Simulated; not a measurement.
# What holds solid C5H3I2N together

The calculation used DFT PBE+D3(BJ), scalar-relativistic, plane waves, PAW.

Cutoff 420 eV; k points 4×4×4 on the computed 11-atom cell (Γ-centred); Gaussian smearing, width 0.02 eV; no spin polarisation.

```
H C I N
1.0
     0.00000    8.51426    3.06801
     3.36747    0.00000    3.06801
     3.36747    8.51426    0.00000
H C I N
3 5 2 1
Direct
  0.24219 0.49580 0.50420
  0.49580 0.24219 0.75781
  0.16163 0.16163 0.83837
  0.61420 0.74760 0.25240
  0.74760 0.61420 0.38580
  0.38325 0.52487 0.47513
  0.52487 0.38325 0.61675
  0.34000 0.34000 0.66000
  0.69438 0.03880 0.96120
  0.03880 0.69438 0.30562
  0.79278 0.79278 0.20722
```

The relaxed cell holds 1 C5H3I2N at 175.9 Å³ each. Per molecule the crystal lies 1.0533 eV below the molecule frozen in its crystal shape, and that shape lies 0.0027 eV above the relaxed free molecule.

Task: Put the lattice energy together, estimate the enthalpy of sublimation and the cohesive energy density, and say what binds the crystal.

Result: E_latt = −1.0533 + 0.0027 = -1.0506 eV = -101.4 kJ/mol: the molecule pays 0.3 % of its binding as strain. For rigid molecules with classical lattice modes the gas has 3 RT of translation and rotation plus RT of pV, the crystal 6 RT in its lattice modes, so ΔH_sub ≈ −E_latt − 2RT = 101.4 − 5.0 = 96.4 kJ/mol at 298 K (a solid that melts lower is measured colder, with a smaller RT term). The cohesive energy density is −E_latt per molar volume, 101.4 kJ/mol / 105.9 cm³/mol = 957 MPa, and its root, 31 MPa^½, is the solid's counterpart of a solubility parameter (the liquid's is smaller). The D3 term adds -0.977 eV between molecules, 93 % of the binding at this geometry: the functional alone binds little or not at all here. The share depends on the functional that the correction is paired with. The Kohn–Sham gap is 3.65 eV in the free molecule, 3.65 eV in the molecule frozen in its crystal shape and 2.84 eV on the crystal's mesh. From the frozen molecule to the crystal it shows a narrowing, by band width and the neighbours' field; the polarisation that lowers true ionisation gaps in solids isn't in these levels.

Quantum lattice modes, thermal expansion and changes of the internal vibrations are left out, each worth up to a few kJ/mol.

Spin-orbit coupling is left out.

Cost: 3 runs of about 1.8 core-minutes in all, on Arm Neoverse V2 (shared hosts).